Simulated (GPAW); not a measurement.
The system is TiAu.

```
Au Ti
1.0
     2.98648    0.00000    0.00000
    -1.49324    2.58636    0.00000
     0.00000    0.00000    4.55402
Au Ti
1 1
Direct
  0.33333 0.66667 0.50000
  0.00000 0.00000 0.00000
```

Measurements of this composition are mostly on another form, of space group No. 51.

* Program: GPAW 26.7.0
* Task: relaxation of cell and atoms
* Functional: PBEsol
* Dispersion: D3
* Potentials or basis: PAW data sets generated in the run's folder for this functional
* Cutoff: 600 eV
* Basis: pw
* k mesh: 9 × 9 × 5
* Occupations: fermi-dirac, width 0.05 eV
* Spin: no spin polarisation

At the start: pressure -11.4 GPa; volume 17.59 Å³/atom.

Problem. Where does the relaxation end?

Solution. Over 9 steps the energy falls by 68.0 meV/atom and the volume is 15.87 Å³/atom (-9.8 %); space group P-6m2 (No. 187, to 0.05 Å).

The path:
| step | energy change (eV) | largest force (eV/Å) | pressure (GPa) | volume (Å³) |
| --- | --- | --- | --- | --- |
| 1 | 0.0000 | 0.0000 | -11.36 | 35.18 |
| 2 | -0.0551 | 0.0000 | -8.50 | 34.25 |
| 3 | -0.1069 | 0.0000 | 1.59 | 31.84 |
| 4 | -0.1112 | 0.0000 | 0.04 | 32.12 |
| 5 | -0.1154 | 0.0000 | -0.81 | 32.24 |
| 6 | -0.1293 | 0.0000 | -2.36 | 32.32 |
| 7 | -0.1350 | 0.0000 | -1.65 | 32.06 |
| 8 | -0.1360 | 0.0000 | -0.63 | 31.87 |
| 9 | -0.1359 | 0.0000 | 0.02 | 31.75 |

Final structure:
```
CELL_PARAMETERS angstrom
2.82063 0.00000 0.00000
-1.41031 2.44274 0.00000
0.00000 0.00000 4.60749
ATOMIC_POSITIONS crystal
Au 0.33333 0.66667 0.50000
Ti 0.00000 0.00000 0.00000
```

Caveat: with these Cu and Au data sets, volumes or pressures lay over 1.5 % or 2 GPa off other programs in two to four cells of ten; the real-space grid changes only in steps as the cell moves; pairwise dispersion overbinds metals, which lowers pressure and volume.

Run time: the PBEsol+D3 cell relaxation behind this (2 atoms in its input) took 2.3 min of wall time on one thread of Arm Neoverse V2. The host was shared, so the time is rough.
